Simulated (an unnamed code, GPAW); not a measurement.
Given: the input of a run of GPAW 26.7.0 (ASE script) on CuS. Measurements of this composition are mostly on another form, of space group No. 194.

The input run.py:

```python
from ase.dft.bandgap import bandgap
from ase.io import read, write
from ase.units import GPa
from gpaw import GPAW, PW, setup_paths

setup_paths.insert(0, '.')

atoms = read('POSCAR')

calc = GPAW(mode=PW(600),
            xc='PBEsol',
            kpts={'size': (9, 9, 5), 'gamma': True},
            occupations={'name': 'methfessel-paxton', 'order': 0, 'width': 0.02},
            nbands=19,
            convergence={'density': 1e-05, 'energy': 1e-05},
            maxiter=150,
            txt='gpaw.txt')
atoms.calc = calc
energy = atoms.get_potential_energy()
forces = atoms.get_forces()
stress = atoms.get_stress()
calc.write('gs.gpw')
write('result.traj', atoms)
print(f'Energy: {energy:.6f} eV')
print('Forces (eV/A):')
print(forces.round(4))
print('Stress (GPa):', (stress / GPa).round(3))
print('Fermi level:', round(calc.get_fermi_level(), 4), 'eV')
print(f'Gap: {bandgap(calc)[0]:.4f} eV, direct: {bandgap(calc, direct=True)[0]:.4f} eV')
```

File POSCAR:

```
CuS
1.0
    3.6230013332      0.0000000000      0.0000000000
   -1.8115006666      3.1376111925      0.0000000000
    0.0000000000      0.0000000000      5.3203560000
Cu S
1 1
Direct
    0.3333333333      0.6666666667      0.9842140000
    0.6666666667      0.3333333333      0.8916460000
```

Potentials or basis: PAW data sets generated in the run's folder for this functional, pw.

The run is started by

```bash
$ gpaw-setup -f PBEsol Cu S
$ OMP_NUM_THREADS=1 python run.py
```

Q: What does the same run look like in the unnamed code? Potentials or basis there: all-electron LAPW, scalar-relativistic.

A: As run (cutoffs and basis follow the program's own potentials, and thresholds, step limits or extra output files can differ):

input.yaml

```yaml
crystal:
  lattice:
    - [3.6230013332, 0.0, 0.0]
    - [-1.8115006666, 3.1376111925, 0.0]
    - [0.0, 0.0, 5.320356]
  atoms:
    - { symbol: Cu, position: [0.3333333333, 0.6666666667, 0.984214] }
    - { symbol: S, position: [0.6666666667, 0.3333333333, 0.891646] }
kpoints:
  mp_grid: { grid: [9, 9, 5] }
scf:
  occupations: { method: gaussian, width: 0.02 }
hamiltonian:
  xc: pbesol
  pseudopotentials: { kind: all_electron, lapw: { basis_error: 0.001 } }
output:
  forces: true
  stress: true
  eigenvalues: true
```

Potentials or basis: all-electron LAPW, scalar-relativistic.

The run is started by

```console
$ dft run input.yaml --threads 1 --pin off --max-ram 3072MiB --backend cpu --events-out ev --progress --plain --runs-dir out
```

Both were run:

|  | GPAW | unnamed code |
| --- | --- | --- |
| Pressure | 0.2 GPa | -0.4 GPa |

Where the unnamed code's input types no cutoff or centring, it takes its own default and a Γ-centred mesh.

Pressure is positive in compression.

Wall times with 2 atoms in the input: PBEsol single point in the unnamed code, 55 s on one thread of Intel Xeon at 2.7 GHz. Each time covers all that its run computed. The hosts were shared, and the unnamed code was a development build.
